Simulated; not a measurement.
Li$_{3}$Sb: what symmetry allows forces and stress to be

```xyz
4
Lattice="0.0000 3.3669 3.5636 3.3669 0.0000 3.5636 3.3669 3.3669 0.0000" Properties=species:S:1:pos:R:3 pbc="T T T"
Li    3.3669    3.3669    3.1330
Li    1.6834    1.6834    2.0148
Li    5.0503    5.0503    5.5784
Sb    0.0000    0.0000   -0.0352
```

Computed with DFT PBE, scalar-relativistic, plane waves, PAW.

Plane waves to 420 eV, a k mesh through Γ of 8×8×8 on the computed 4-atom cell and Gaussian smearing (0.02 eV); no spin polarisation.

This distorted cell has space group I4mm, with 8 operations.

Problem. Without a calculation: in which directions can each atom feel a force?

Solution. A force must be left unchanged by every operation that keeps its atom in place, so it lies in the space that those operations leave fixed. Atoms that the group maps onto each other feel forces of one size.
| atom | site symmetry | operations at the site | equivalent to atom | allowed force (Cartesian) |
| --- | --- | --- | --- | --- |
| Li1 | 4mm | 8 | 1 | along (0.00, 0.00, 1.00) |
| Li2 | 2mm. | 4 | 2 | along (0.00, 0.00, 1.00) |
| Li3 | 2mm. | 4 | 2 | along (0.00, 0.00, 1.00) |
| Sb4 | 4mm | 8 | 4 | along (0.00, 0.00, 1.00) |

That leaves 3 independent force components of 12, tied by 1 condition that the forces sum to zero, so 2 remain. A relaxation in this cell that keeps the symmetry moves the atoms in these directions alone.

Problem. And the stress tensor?

Solution. It must be invariant under the point group, which leaves 2 independent components: yz, xz, xy vanish; xx = yy.

Problem. Do the computed values obey this?

Solution. Yes. Forces (eV/Å):
```
Li1  0.000  0.000  0.516
Li2  0.000  0.000 -0.568
Li3  0.000  0.000 -0.568
Sb4  0.000  0.000  0.620
```

Stress (GPa, compression positive, xx yy zz yz xz xy): -1.67 -1.67 -3.95 0.00 0.00 0.00. The program imposes the same operations on density, forces and stress, so this confirms the analysis and is no independent test of the calculation.

Time and hardware: the PBE single point behind this (4 atoms in its input) took 5.7 s on one thread (processor not recorded). The program was a development build.
